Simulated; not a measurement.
# TiRu: elastic constants from stress and strain

```
CELL_PARAMETERS angstrom
3.06700 0.00000 0.00000
0.00000 3.06700 0.00000
0.00000 0.00000 3.06700
ATOMIC_POSITIONS crystal
Ti 0.50000 0.50000 0.50000
Ru 0.00000 0.00000 0.00000
```

Atoms are numbered in the order listed.

The cell is COD entry 1527977, as deposited and not checked against the literature; nothing was relaxed.

All numbers below come from DFT, PBE, all-electron LAPW, scalar-relativistic.

Sampling and basis: a Γ-centred 12×12×12 k mesh, Fermi–Dirac smearing of 0.05 eV, basis error target 0.5 meV/atom, no spin polarisation.

The unstrained cell is at 3.09 GPa. Large strains and very small stresses are left out. Each strain is applied once, with fractional coordinates held (clamped ions), and σ below is the change of stress, positive in tension. One finite strain gives stress–strain coefficients at this pressure with an error of the order of the strain times third-order constants, a few per cent for each per cent of strain. In a metal the k mesh adds noise of tens of per cent to soft shears.

Question: With z strained by -3 % at fixed volume, the run gives σzz − σxx = -14.46 GPa and εzz − εxx = -0.0453. Which stiffness follows?

Answer: C11 − C12 = (σzz − σxx)/(εzz − εxx) = 319 GPa.

Question: With xy engineering shear strain of -1.5 %, the run gives σxy = -1.34 GPa and γxy = 2εxy = -0.0150. Which stiffness follows?

Answer: C44 (clamped ions) = σxy/γxy = 89 GPa.

Question: Scaling the volume by 0.9750 and 1.0250 gives 9.17 GPa and -2.24 GPa. Combine this with the best C11 − C12 to estimate C11 and C12.

Answer: B = −ΔP/Δln V = 228.2 GPa = (C11 + 2 C12)/3; with C11 − C12 = 319.0 GPa, C11 = B + (2/3)(C11 − C12) = 441 GPa and C12 = B − (C11 − C12)/3 = 122 GPa.

Time and hardware: 5 timed runs behind this (inputs of 2 atoms) needed 26 to 86 s of wall time each (median 43 s), on one thread of Arm Neoverse V1 (where recorded). Some hosts were shared with other jobs. The program was a development build.
